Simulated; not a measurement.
Start of a relaxation of Y₂Al₃Si₂:

```
Y Al Si
1.0
     5.07455    0.00000    0.00000
    -0.61848    5.03672    0.00000
    -1.22919   -1.38936    4.88105
Y Al Si
2 3 2
Direct
  0.00600 0.74400 0.93750
  0.50600 0.24400 0.68750
  0.49400 0.75600 0.81250
  0.99400 0.25600 0.56250
  0.49400 0.75600 0.31250
  0.99400 0.25600 0.06250
  0.00600 0.74400 0.43750
```

All numbers below come from DFT PBE, scalar-relativistic, plane waves, PAW. Cutoff 420 eV, Gaussian smearing, Γ-centred meshes. Cell and atoms relax first on a coarse mesh, the cell is then made exact in the group found at 0.06 to 0.08 Å, and last on a converged mesh; the steps can't lower the symmetry of their start. No spin polarisation.

A guess keeps its type if space group and coordination stay and the shape of the cell changes little (axis ratios within about 15 %, angles within 6°); the volume may change.

Question: Will the relaxed cell still be of the starting type?

Answer: It doesn't keep its type. The symmetry stays P1 (No. 1). The volume per atom grows by 14.9 %, from 17.8 to 20.5 Å³. The shortest distance goes from 2.54 Å (Al–Si, Y–Al and Y–Si) to 2.39 Å (Si–Si). Counting neighbours within 15 % of an atom's shortest distance, the start has Al 6/7, Si 6/8, Y 6/8 and the end Al 3/4/5, Si 3/4, Y 7/12. In detail, at the end Y on its first site is surrounded by 5 Si at 3.00–3.36 Å, 7 Al at 3.08–3.31 Å, 3 Y at 3.63–3.79 Å and 1 Al at 3.88 Å; Al on its first site is surrounded by 2 Si at 2.63–2.67 Å, 2 Al at 2.72 Å, 1 Al at 2.92 Å, 5 Y at 3.20–3.35 Å and 1 Y at 3.88 Å; Si on its first site is surrounded by 1 Si at 2.39 Å, 3 Al at 2.54–2.67 Å, 2 Y at 2.80–2.83 Å and 2 Y at 3.00–3.03 Å; 4 more sites not described.

```xyz
7
Lattice="5.1584 0.0000 0.0000 2.2170 5.0568 0.0000 1.9394 -0.7911 5.4940" Properties=species:S:1:pos:R:3 pbc="T T T"
Y     4.9948    0.7378    0.0193
Y     3.6255    3.2543    2.3580
Al    3.9381    0.1453    3.0583
Al    6.6010    3.1535    4.7848
Al    6.4102    1.2415    2.7632
Si    6.1880    3.2500    1.2325
Si    4.4872    1.8580    4.9800
```

Energies over the elements count from the elements' standard structures at the same level, with no fitted energy shifts.

Question: At what energy does it end?

Answer: −0.35 eV/atom.

The last run used an 8×6×6 mesh (in the run's order of axes) for its 7-atom cell and Gaussian smearing of 0.10 eV. The cell is a metal run without spin; a magnetic state may lie lower. A later test with randomly moved atoms came back to the same energy, though modes that don't fit the test's cell weren't probed. Another cell of the same search, in P4/mmm, lies 76 meV/atom lower, so this cell isn't the stable form at this level. A measured cell (COD), relaxed alike (C2/m), lies 137 meV/atom below the lowest cell that the search refined.

In counts of neighbours, a slash parts the counts of unlike sites.

Cost: 5 of the runs behind this (inputs of 7 atoms; 1 unconverged or failed) lasted 49 s to 3.4 min of wall time each (median 2.9 min), on one thread of Intel Xeon at 2.7 GHz. Launch command: `dft run input.yaml --threads 1 --pin off --max-ram 2560MiB --backend cpu --events-out ev --progress --plain --runs-dir out`. The hosts were shared, so the times are rough. The program was a development build.
